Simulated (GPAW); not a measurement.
# HfN (Fm-3m) in GPAW: a series of runs

One crystal, HfN, is run at these levels: MS2, PBE+D3(BJ), revPBE+D4, PBE+D4, revPBE+D3; tasks: equation of state.

Program: GPAW 26.7.0. These are calculated values, not measurements. Logs are shortened: lines on timing, memory, paths and dates and some standing lists are left out, and cuts for length are marked. The log counts tension as positive stress, the text compression.

### 1 Starting point

It takes space group Fm-3m (No. 225, cubic). The conventional cell has a = 4.512 Å, b = 4.512 Å, c = 4.512 Å, α = 90.00°, β = 90.00°, γ = 90.00°. Hf (site symmetry m-3m) is surrounded by 6 N at 2.26 Å. N (site symmetry m-3m) is surrounded by 6 Hf at 2.26 Å.

### 2 Equation of state, MS2

File run.py:

```python
from ase.eos import EquationOfState
from ase.io import Trajectory, read
from ase.units import GPa
from gpaw import GPAW, PW

atoms = read('POSCAR')

traj = Trajectory('eos.traj', 'w')
volumes, energies = [], []
for x in [0.94, 0.96, 0.98, 1.0, 1.02, 1.04, 1.06]:
    a = atoms.copy()
    a.set_cell(atoms.cell * x**(1 / 3), scale_atoms=True)
    calc = GPAW(mode=PW(800),
                xc='MGGA_X_MS2+GGA_C_REGTPSS',
                kpts={'size': (8, 8, 8), 'gamma': True},
                occupations={'name': 'fermi-dirac', 'width': 0.05},
                nbands=19,
                convergence={'density': 1e-05, 'energy': 1e-05},
                maxiter=150,
                txt=f'eos-{x:.2f}.txt')
    a.calc = calc
    energies.append(a.get_potential_energy(force_consistent=True))
    volumes.append(a.get_volume())
    p = -a.get_stress()[:3].mean() / GPa
    calc.write(f'eos-{x:.2f}.gpw')
    traj.write(a)
    print(f'{x:.2f} {volumes[-1]:10.4f} A^3 {energies[-1]:14.6f} eV {p:9.3f} GPa', flush=True)

v0, e0, B = EquationOfState(volumes, energies, eos='birchmurnaghan').fit()
print(f'V0 = {v0:.4f} A^3, E0 = {e0:.6f} eV, B0 = {B / GPa:.2f} GPa')
```

File POSCAR:

```
HfN
1.0
    0.0000000000      2.2560000000      2.2560000000
    2.2560000000      0.0000000000      2.2560000000
    2.2560000000      2.2560000000      0.0000000000
Hf N
1 1
Direct
    0.0000000000      0.0000000000      0.0000000000
    0.5000000000      0.5000000000      0.5000000000
```

Potentials or basis: GPAW PAW data sets (gpaw-data 1.2.1), pw.

The run is started by

```sh
$ OMP_NUM_THREADS=1 python run.py
```

Log:

```text
__  _  _
 | _ |_)|_||  |
 |__||  | ||/\| - 26.7.0

Input parameters:
  mode=PW(ecut=800.0),
  convergence={'density': 1e-05, 'energy': 1e-05},
  kpts=MonkhorstPack(size=(8, 8, 8), gamma=True),
  maxiter=150,
  nbands=19,
  occupations=Occupations(name='fermi-dirac', width=0.05),
  xc=XC(name='MGGA_X_MS2+GGA_C_REGTPSS')

Diagonalizing LCAO Hamiltonian
Converting LCAO to pw mode

              N

       Hf

Atoms  # Å, Bohr magnetons
|   | symbol |        x |        y |        z |    initial magnetic moments |
|---|--------|----------|----------|----------|-----------------------------|
| 0 |     Hf | 0.000000 | 0.000000 | 0.000000 | ( 0.0000,  0.0000,  0.0000) |
| 1 |      N | 2.209946 | 2.209946 | 2.209946 | ( 0.0000,  0.0000,  0.0000) |

Unit cell  # Å
| periodic |        x |        y |        z |  lengths |    angles |
|----------|----------|----------|----------|----------|-----------|
|      yes | 0.000000 | 2.209946 | 2.209946 | 3.125336 | 60.000000 |
|      yes | 2.209946 | 0.000000 | 2.209946 | 3.125336 | 60.000000 |
|      yes | 2.209946 | 2.209946 | 0.000000 | 3.125336 | 60.000000 |

Number of symmetries: 48
Symmetry operations  # r_c * U_cc + t_c -> r_c
|    | kind |            matrix            |
|----|------|------------------------------|
|  0 |  σ   |  1, 0, 0,  1, 0,-1,  1,-1, 0 |
|  1 |  C2  |  1, 0, 0,  1,-1, 0,  1, 0,-1 |
|  2 |  E   |  1, 0, 0,  0, 1, 0,  0, 0, 1 |
|  3 |  σ   |  1, 0, 0,  0, 0, 1,  0, 1, 0 |
|  4 |  C4  |  1, 0,-1,  1, 0, 0,  1,-1, 0 |
|  5 |  S6  |  1, 0,-1,  1,-1, 0,  1, 0, 0 |
|  6 |  σ   |  1, 0,-1,  0, 1,-1,  0, 0,-1 |
|  7 |  C3  |  1, 0,-1,  0, 0,-1,  0, 1,-1 |
|  8 |  S6  |  1,-1, 0,  1, 0, 0,  1, 0,-1 |
|  9 |  C4  |  1,-1, 0,  1, 0,-1,  1, 0, 0 |
| 10 |  C3  |  1,-1, 0,  0,-1, 1,  0,-1, 0 |
| 11 |  σ   |  1,-1, 0,  0,-1, 0,  0,-1, 1 |
| 12 |  σ   |  0, 1, 0,  1, 0, 0,  0, 0, 1 |
| 13 |  C4  |  0, 1, 0,  0, 1,-1, -1, 1, 0 |
| 14 |  C3  |  0, 1, 0,  0, 0, 1,  1, 0, 0 |
| 15 |  S6  |  0, 1, 0, -1, 1, 0,  0, 1,-1 |
| 16 |  C2  |  0, 1,-1,  1, 0,-1,  0, 0,-1 |
| 17 |  σ   |  0, 1,-1,  0, 1, 0, -1, 1, 0 |
| 18 |  S4  |  0, 1,-1,  0, 0,-1,  1, 0,-1 |
| 19 |  C4  |  0, 1,-1, -1, 1, 0,  0, 1, 0 |
| 20 |  C3  |  0, 0, 1,  1, 0, 0,  0, 1, 0 |
| 21 |  σ   |  0, 0, 1,  0, 1, 0,  1, 0, 0 |
| 22 |  S6  |  0, 0, 1,  0,-1, 1, -1, 0, 1 |
| 23 |  C4  |  0, 0, 1, -1, 0, 1,  0,-1, 1 |
| 24 |  S4  |  0, 0,-1,  1, 0,-1,  0, 1,-1 |
| 25 |  C3  |  0, 0,-1,  0, 1,-1,  1, 0,-1 |
| 26 |  C2  |  0, 0,-1,  0,-1, 0, -1, 0, 0 |
| 27 |  S6  |  0, 0,-1, -1, 0, 0,  0,-1, 0 |
| 28 |  S4  |  0,-1, 1,  1,-1, 0,  0,-1, 0 |
| 29 |  C4  |  0,-1, 1,  0, 0, 1, -1, 0, 1 |
| 30 |  C2  |  0,-1, 1,  0,-1, 0,  1,-1, 0 |
| 31 |  σ   |  0,-1, 1, -1, 0, 1,  0, 0, 1 |
| 32 |  C3  |  0,-1, 0,  1,-1, 0,  0,-1, 1 |
| 33 |  S6  |  0,-1, 0,  0, 0,-1, -1, 0, 0 |
| 34 |  S4  |  0,-1, 0,  0,-1, 1,  1,-1, 0 |
| 35 |  C2  |  0,-1, 0, -1, 0, 0,  0, 0,-1 |
| 36 |  C2  | -1, 1, 0,  0, 1, 0,  0, 1,-1 |
| 37 |  S6  | -1, 1, 0,  0, 1,-1,  0, 1, 0 |
| 38 |  S4  | -1, 1, 0, -1, 0, 1, -1, 0, 0 |
| 39 |  C3  | -1, 1, 0, -1, 0, 0, -1, 0, 1 |
| 40 |  S6  | -1, 0, 1,  0, 0, 1,  0,-1, 1 |
| 41 |  C2  | -1, 0, 1,  0,-1, 1,  0, 0, 1 |
| 42 |  C3  | -1, 0, 1, -1, 1, 0, -1, 0, 0 |
| 43 |  S4  | -1, 0, 1, -1, 0, 0, -1, 1, 0 |
| 44 |  C2  | -1, 0, 0,  0, 0,-1,  0,-1, 0 |
| 45 |  i   | -1, 0, 0,  0,-1, 0,  0, 0,-1 |
| 46 |  σ   | -1, 0, 0, -1, 1, 0, -1, 0, 1 |
| 47 |  C2  | -1, 0, 0, -1, 0, 1, -1, 1, 0 |

BZ-sampling:
  Number of BZ points: 512
  Number of IBZ points: 29

  Monkhorst-Pack size: [8, 8, 8]
  Monkhorst-Pack shift: [0.0625, 0.0625, 0.0625]

K-points  # in reciprocal-cell coordinates
|     |                                coordinates |     weight |
|-----|--------------------------------------------|------------|
|   0 | (  0.00000000,   0.00000000,   0.00000000) | 0.00195312 |
|   1 | (  0.12500000,   0.12500000,   0.00000000) | 0.01171875 |
|   2 | (  0.12500000,   0.12500000,   0.12500000) | 0.01562500 |
|   3 | (  0.25000000,   0.12500000,   0.12500000) | 0.02343750 |
|   4 | (  0.25000000,   0.25000000,   0.00000000) | 0.01171875 |
|   5 | (  0.25000000,   0.25000000,   0.12500000) | 0.04687500 |
|   6 | (  0.25000000,   0.25000000,   0.25000000) | 0.01562500 |
|   7 | (  0.37500000,   0.25000000,  -0.37500000) | 0.04687500 |
|   8 | (  0.37500000,   0.25000000,   0.12500000) | 0.04687500 |
|   9 | (  0.37500000,   0.25000000,   0.25000000) | 0.04687500 |
| ... |                                            |            |
|  28 | (  0.50000000,   0.50000000,   0.50000000) | 0.00781250 |

Plane wave coefficients: 1124
Cutoff: 800.0 eV

Spin-components: 1 (collinear spins)
Bands:           19
Projectors:      11
Spin-degeneracy: 2
Datatype:        complex128

Parallelization:
  kpt:    1
  domain: 1
  band:   1

Density:
  Valence electrons: 17.0
  Components: 1
  Grid points: [21 21 21]
  Charge: 0.0  # |e|

Potential:
  Grid points: [21 21 21]

species:
  Hf:
    name:    Hafnium
    Z:       72.0
    valence: 12
    core:    60
    charge:  0.0  # [|e|]
    compensation charges:
      type: gauss
      rc: 0.41  # [Å]
      lmax: 2
    cutoffs:
      filter: 2.36  # [Å]
      core: 4.02  # [Å]
    projectors
    | kind |    occ | energy [eV] | rcut [Å] |
    |------|--------|-------------|----------|
    |   5s |  2.000 |     -66.831 |    1.397 |
    |   6s |  2.000 |      -5.097 |    1.397 |
    |   5p |  6.000 |     -35.599 |    1.307 |
    |   6p |  0.000 |      -1.401 |    1.307 |
    |   5d |  2.000 |      -2.699 |    1.334 |
    |    d |        |      24.513 |    1.334 |

    Using partial waves for Hf as LCAO basis

  N:
    name:    Nitrogen
    Z:       7.0
    valence: 5
    core:    2
    charge:  0.0  # [|e|]
    compensation charges:
      type: gauss
      rc: 0.18  # [Å]
      lmax: 2
    cutoffs:
      filter: 1.11  # [Å]
      core: 0.96  # [Å]
    projectors
    | kind |    occ | energy [eV] | rcut [Å] |
    |------|--------|-------------|----------|
    |   2s |  2.000 |     -18.583 |    0.603 |
    |   2p |  3.000 |      -7.089 |    0.529 |
    |    s |        |       8.629 |    0.603 |
    |    p |        |      20.123 |    0.529 |
    |    d |        |       0.000 |    0.577 |

    Using partial waves for N as LCAO basis

Reference energy: -411367.836780  # eV

eigensolver:
  PPCG
  Converge bands: occupied
  niter=2

density mixing:
  MSR1-Mixer
  Pratt-step length: 0.05
  Maximum mixing coefficient: 0.75
  Old densities: 10
  SVD Regularization: 0.005
  Good broyden scale: 1.0
  Trust region scale: 1.0
  Backstep threshold: 4.0
  History deletion threshold: 6.0
  Fourier metric: weight=20.0, sigma=0.015

occupation numbers:
  Fermi-Dirac:
    width: 0.0500  # eV

poisson solver:
  ecut: 6400.0  # eV

xc functional:
  name: MGGA_X_MS2+GGA_C_REGTPSS with 2 nearest neighbor stencil

convergence criteria:
- Maximum integral of absolute [dens]ity change: 1e-05 electrons / valence electron
- Maximum [total energy] change in last 3 cyles: 1e-05 eV / valence electron
- Maximum integral of absolute [eigenst]ate change: 4e-08 eV^2 / valence electron
maximum number of iterations: 150

SCF iterations
|iter     | |      energy | eigst |  dens |
|---------|-|-------------|-------|-------|
|iter:   1| |   -9.002434 | +0.34 |       |
|iter:   2| |    5.117901 | -0.59 | -0.83 |
|iter:   3| |    5.137219 | -2.06 | -1.02 |
|iter:   4| |    5.321885 | -2.02 | -1.17 |
|iter:   5| |    5.237500 | -2.39 | -1.57 |
|iter:   6| |    5.208753 | -2.51 | -1.82 |
|iter:   7| |    5.214235 | -3.94 | -2.23 |
|iter:   8| |    5.214226 | -4.43 | -2.58 |
|iter:   9| |    5.213922 | -5.04 | -3.13 |
|iter:  10| |    5.213891 | -6.30 | -3.70 |
|iter:  11| |    5.213891c| -7.98c| -4.82 |
|iter:  12| |    5.213891c| -7.70c| -5.31c|

Converged in 12 steps
Energy contributions relative to reference atoms: (reference = -411367.836780)

Energy contributions:
  Kinetic:          30.099304
  Coulomb:         -28.178265
  Zero:             -0.203705
  External:          0.000000
  Xc:                3.499798
  Entropy:          -0.006482
  Spinorbit:         0.000000
  ----------------------------
  Free energy:       5.210650
  Extrapolated:      5.213891

dipole moment: (-15.993683, -15.993683, -15.993683)  # |e|*Ang

Fermi level: 14.773
Eigenvalues  # (at kpt = [0.000, 0.000, 0.000])
| band index |      eig [eV] | occ [0-2] |
|------------|---------------|-----------|
|          0 |       -47.647 |     2.000 |
|        ... |               |           |
|          3 |       -16.214 |     2.000 |
|          4 |        -4.096 |     2.000 |
|          5 |        11.560 |     2.000 |
|          6 |        11.560 |     2.000 |
|          7 |        11.560 |     2.000 |
|          8 |        14.377 |     1.999 |
[... 8 lines left out ...]
|         17 |        41.109 |     0.000 |
|         18 |        43.033 |     0.000 |

No gap
No difference between direct/indirect transitions

Stress tensor  # eV/Ang^3
|         x |         y |         z |
|-----------|-----------|-----------|
| -0.124380 | -0.000000 | -0.000000 |
| -0.000000 | -0.124380 | -0.000000 |
| -0.000000 | -0.000000 | -0.124380 |

# Writing to eos-0.94.gpw (mode='')
```

Run time: 7 min. Hardware: 1 thread of Arm Neoverse V1, shared host; peak memory 0.87 GiB.

Results:

```yaml
Equilibrium_volume: "11.48 Å³/atom (rough: see the caveat)"
Bulk_modulus: 295 GPa (rough)
```

Energy against volume, from the lowest point:
| volume (Å³/atom) | energy (meV/atom) |
| --- | --- |
| 10.793 | 41.90 |
| 11.023 | 17.87 |
| 11.252 | 4.22 |
| 11.482 | 0.00 |
| 11.712 | 4.00 |
| 11.941 | 16.12 |
| 12.171 | 34.57 |

Caveat: the PAW data sets were made with another functional, which shifts forces and pressure a little.

### 3 Equation of state, PBE+D3(BJ)

Edit run.py of step 2 so:

```diff
@@ -1 +1,2 @@
+from ase.calculators.mixing import SumCalculator
 from ase.eos import EquationOfState
@@ -3,5 +4,6 @@
 from ase.units import GPa
+from dftd3.ase import DFTD3
 from gpaw import GPAW, PW
 
-atoms = read('POSCAR')
+atoms = read('HfN.cif')
 
@@ -13,3 +15,3 @@
     calc = GPAW(mode=PW(800),
-                xc='MGGA_X_MS2+GGA_C_REGTPSS',
+                xc='PBE',
                 kpts={'size': (8, 8, 8), 'gamma': True},
@@ -20,4 +22,4 @@
                 txt=f'eos-{x:.2f}.txt')
-    a.calc = calc
-    energies.append(a.get_potential_energy(force_consistent=True))
+    a.calc = SumCalculator([calc, DFTD3(method='pbe', damping='d3bj')])
+    energies.append(a.get_potential_energy())
     volumes.append(a.get_volume())
```

File HfN.cif:

```cif
data_HfN
_cell_length_a 3.19046580
_cell_length_b 3.19046580
_cell_length_c 3.19046580
_cell_angle_alpha 60.00000000
_cell_angle_beta 60.00000000
_cell_angle_gamma 60.00000000
_space_group_name_H-M_alt 'P1'
_space_group_name_Hall 'P 1'
_space_group_IT_number 1
loop_
_space_group_symop_operation_xyz
'x,y,z'
loop_
_atom_site_label
_atom_site_type_symbol
_atom_site_symmetry_multiplicity
_atom_site_Wyckoff_symbol
_atom_site_fract_x
_atom_site_fract_y
_atom_site_fract_z
_atom_site_occupancy
Hf1 Hf 1 a 0.0000000000 0.0000000000 0.0000000000 1
N1 N 1 a 0.5000000000 0.5000000000 0.5000000000 1
```

Potentials or basis: GPAW PAW data sets (gpaw-data 1.2.1), pw.

The run is started by

```sh
$ OMP_NUM_THREADS=1 python run.py
```

It took 1.8 min on 1 thread of Arm Neoverse V1, shared host; peak memory 0.25 GiB.

It converged, with:

| Item | Value |
| --- | --- |
| Equilibrium volume | 11.56 Å³/atom |
| Bulk modulus | 282 GPa |
| Pressure derivative of the bulk modulus | 4.4 |

Energy against volume, from the lowest point:
```csv
volume (Å³/atom),energy (meV/atom)
10.793,49.71
11.023,23.12
11.252,6.89
11.482,0.00
11.712,1.31
11.941,10.12
12.171,25.71
```

Spin-orbit coupling is left out, which matters for the levels of Hf. Zero-point motion and thermal expansion aren't in these numbers.

### 4 Equation of state, revPBE+D4

Edit run.py of step 3 so:

```diff
@@ -4,6 +4,6 @@
 from ase.units import GPa
-from dftd3.ase import DFTD3
+from dftd4.ase import DFTD4
 from gpaw import GPAW, PW
 
-atoms = read('HfN.cif')
+atoms = read('POSCAR')
 
@@ -15,3 +15,3 @@
     calc = GPAW(mode=PW(800),
-                xc='PBE',
+                xc='revPBE',
                 kpts={'size': (8, 8, 8), 'gamma': True},
@@ -22,3 +22,3 @@
                 txt=f'eos-{x:.2f}.txt')
-    a.calc = SumCalculator([calc, DFTD3(method='pbe', damping='d3bj')])
+    a.calc = SumCalculator([calc, DFTD4(method='revpbe')])
     energies.append(a.get_potential_energy())
```

POSCAR is that of step 2.

Potentials or basis: the program's PAW data sets (release 1.2.1) made for this functional, pw.

The run is started by

```sh
$ OMP_NUM_THREADS=1 python run.py
```

Log:

```text
__  _  _
 | _ |_)|_||  |
 |__||  | ||/\| - 26.7.0

Input parameters:
  mode=PW(ecut=800.0),
  convergence={'density': 1e-05, 'energy': 1e-05},
  kpts=MonkhorstPack(size=(8, 8, 8), gamma=True),
  maxiter=150,
  nbands=19,
  occupations=Occupations(name='fermi-dirac', width=0.05),
  xc=XC(name='revPBE')

Diagonalizing LCAO Hamiltonian
Converting LCAO to pw mode

              N

       Hf

Atoms  # Å, Bohr magnetons
|   | symbol |        x |        y |        z |    initial magnetic moments |
|---|--------|----------|----------|----------|-----------------------------|
| 0 |     Hf | 0.000000 | 0.000000 | 0.000000 | ( 0.0000,  0.0000,  0.0000) |
| 1 |      N | 2.209946 | 2.209946 | 2.209946 | ( 0.0000,  0.0000,  0.0000) |

Unit cell  # Å
| periodic |        x |        y |        z |  lengths |    angles |
|----------|----------|----------|----------|----------|-----------|
|      yes | 0.000000 | 2.209946 | 2.209946 | 3.125336 | 60.000000 |
|      yes | 2.209946 | 0.000000 | 2.209946 | 3.125336 | 60.000000 |
|      yes | 2.209946 | 2.209946 | 0.000000 | 3.125336 | 60.000000 |

Number of symmetries: 48
Symmetry operations  # r_c * U_cc + t_c -> r_c
|    | kind |            matrix            |
|----|------|------------------------------|
|  0 |  σ   |  1, 0, 0,  1, 0,-1,  1,-1, 0 |
|  1 |  C2  |  1, 0, 0,  1,-1, 0,  1, 0,-1 |
|  2 |  E   |  1, 0, 0,  0, 1, 0,  0, 0, 1 |
|  3 |  σ   |  1, 0, 0,  0, 0, 1,  0, 1, 0 |
|  4 |  C4  |  1, 0,-1,  1, 0, 0,  1,-1, 0 |
|  5 |  S6  |  1, 0,-1,  1,-1, 0,  1, 0, 0 |
|  6 |  σ   |  1, 0,-1,  0, 1,-1,  0, 0,-1 |
|  7 |  C3  |  1, 0,-1,  0, 0,-1,  0, 1,-1 |
|  8 |  S6  |  1,-1, 0,  1, 0, 0,  1, 0,-1 |
|  9 |  C4  |  1,-1, 0,  1, 0,-1,  1, 0, 0 |
| 10 |  C3  |  1,-1, 0,  0,-1, 1,  0,-1, 0 |
| 11 |  σ   |  1,-1, 0,  0,-1, 0,  0,-1, 1 |
| 12 |  σ   |  0, 1, 0,  1, 0, 0,  0, 0, 1 |
| 13 |  C4  |  0, 1, 0,  0, 1,-1, -1, 1, 0 |
| 14 |  C3  |  0, 1, 0,  0, 0, 1,  1, 0, 0 |
| 15 |  S6  |  0, 1, 0, -1, 1, 0,  0, 1,-1 |
| 16 |  C2  |  0, 1,-1,  1, 0,-1,  0, 0,-1 |
| 17 |  σ   |  0, 1,-1,  0, 1, 0, -1, 1, 0 |
| 18 |  S4  |  0, 1,-1,  0, 0,-1,  1, 0,-1 |
| 19 |  C4  |  0, 1,-1, -1, 1, 0,  0, 1, 0 |
| 20 |  C3  |  0, 0, 1,  1, 0, 0,  0, 1, 0 |
| 21 |  σ   |  0, 0, 1,  0, 1, 0,  1, 0, 0 |
| 22 |  S6  |  0, 0, 1,  0,-1, 1, -1, 0, 1 |
| 23 |  C4  |  0, 0, 1, -1, 0, 1,  0,-1, 1 |
| 24 |  S4  |  0, 0,-1,  1, 0,-1,  0, 1,-1 |
| 25 |  C3  |  0, 0,-1,  0, 1,-1,  1, 0,-1 |
| 26 |  C2  |  0, 0,-1,  0,-1, 0, -1, 0, 0 |
| 27 |  S6  |  0, 0,-1, -1, 0, 0,  0,-1, 0 |
| 28 |  S4  |  0,-1, 1,  1,-1, 0,  0,-1, 0 |
| 29 |  C4  |  0,-1, 1,  0, 0, 1, -1, 0, 1 |
[... 88 lines left out ...]

    Using partial waves for Hf as LCAO basis

  N:
    name:    Nitrogen
    Z:       7.0
    valence: 5
    core:    2
    charge:  0.0  # [|e|]
    compensation charges:
      type: gauss
      rc: 0.18  # [Å]
      lmax: 2
    cutoffs:
      filter: 1.11  # [Å]
      core: 0.96  # [Å]
    projectors
    | kind |    occ | energy [eV] | rcut [Å] |
    |------|--------|-------------|----------|
    |   2s |  2.000 |     -18.619 |    0.603 |
    |   2p |  3.000 |      -7.035 |    0.529 |
    |    s |        |       8.592 |    0.603 |
    |    p |        |      20.177 |    0.529 |
    |    d |        |       0.000 |    0.577 |

    Using partial waves for N as LCAO basis

Reference energy: -411378.452205  # eV

eigensolver:
  PPCG
  Converge bands: occupied
  niter=2

density mixing:
  MSR1-Mixer
  Pratt-step length: 0.05
  Maximum mixing coefficient: 0.75
  Old densities: 10
  SVD Regularization: 0.005
  Good broyden scale: 1.0
  Trust region scale: 1.0
  Backstep threshold: 4.0
  History deletion threshold: 6.0
  Fourier metric: weight=20.0, sigma=0.015

occupation numbers:
  Fermi-Dirac:
    width: 0.0500  # eV

poisson solver:
  ecut: 6400.0  # eV

xc functional:
  name: revPBE with 2 nearest neighbor stencil

convergence criteria:
- Maximum integral of absolute [dens]ity change: 1e-05 electrons / valence electron
- Maximum [total energy] change in last 3 cyles: 1e-05 eV / valence electron
- Maximum integral of absolute [eigenst]ate change: 4e-08 eV^2 / valence electron
maximum number of iterations: 150

SCF iterations
|iter     | |      energy | eigst |  dens |
|---------|-|-------------|-------|-------|
|iter:   1| |  -20.082433 | +0.07 |       |
|iter:   2| |  -19.541287 | -2.41 | -0.91 |
|iter:   3| |  -18.245337 | -1.45 | -0.97 |
|iter:   4| |  -18.258356 | -3.15 | -1.64 |
|iter:   5| |  -18.269229 | -3.36 | -1.86 |
|iter:   6| |  -18.269167 | -5.46 | -3.00 |
|iter:   7| |  -18.269173c| -6.55 | -3.56 |
|iter:   8| |  -18.269175c| -7.31 | -4.10 |
|iter:   9| |  -18.269175c| -8.68c| -5.23c|

Converged in 9 steps
Energy contributions relative to reference atoms: (reference = -411378.452205)

Energy contributions:
  Kinetic:          37.373580
  Coulomb:         -35.064476
  Zero:             -0.210326
  External:          0.000000
  Xc:              -20.364624
  Entropy:          -0.006656
  Spinorbit:         0.000000
  ----------------------------
  Free energy:     -18.272503
  Extrapolated:    -18.269175

dipole moment: (-15.951785, -15.951785, -15.951785)  # |e|*Ang

Fermi level: 14.984
Eigenvalues  # (at kpt = [0.000, 0.000, 0.000])
| band index |      eig [eV] | occ [0-2] |
|------------|---------------|-----------|
|          0 |       -47.447 |     2.000 |
|        ... |               |           |
|          3 |       -16.012 |     2.000 |
|          4 |        -2.948 |     2.000 |
|          5 |        11.898 |     2.000 |
|          6 |        11.898 |     2.000 |
|          7 |        11.898 |     2.000 |
|          8 |        14.584 |     1.999 |
[... 8 lines left out ...]
|         17 |        40.795 |     0.000 |
|         18 |        42.787 |     0.000 |

No gap
No difference between direct/indirect transitions

Stress tensor  # eV/Ang^3
|         x |         y |         z |
|-----------|-----------|-----------|
| -0.202414 | -0.000000 | -0.000000 |
| -0.000000 | -0.202414 |  0.000000 |
| -0.000000 |  0.000000 | -0.202414 |

# Writing to eos-0.94.gpw (mode='')
```

stdout:

```text
0.94    21.5861 A^3     -19.345540 eV    20.829 GPa
0.96    22.0454 A^3     -19.396406 eV    13.536 GPa
0.98    22.5047 A^3     -19.427309 eV     6.978 GPa
1.00    22.9640 A^3     -19.440181 eV     1.073 GPa
1.02    23.4233 A^3     -19.437223 eV    -4.224 GPa
1.04    23.8825 A^3     -19.419784 eV    -9.000 GPa
1.06    24.3418 A^3     -19.389208 eV   -13.290 GPa
V0 = 23.1002 A^3, E0 = -19.440967 eV, B0 = 272.83 GPa
```

It took 2 min on 1 thread of Arm Neoverse V1, shared host; peak memory 0.25 GiB.

Results:

| Property | Result |
| --- | --- |
| Equilibrium volume | 11.55 Å³/atom |
| Bulk modulus | 273 GPa |
| Pressure derivative of the bulk modulus | 4.4 |

Energy against volume, from the lowest point:
```csv
volume (Å³/atom),energy (meV/atom)
10.793,47.36
11.023,21.92
11.252,6.45
11.482,0.00
11.712,1.46
11.941,10.16
12.171,25.43
```

[end of part 1 of 2]
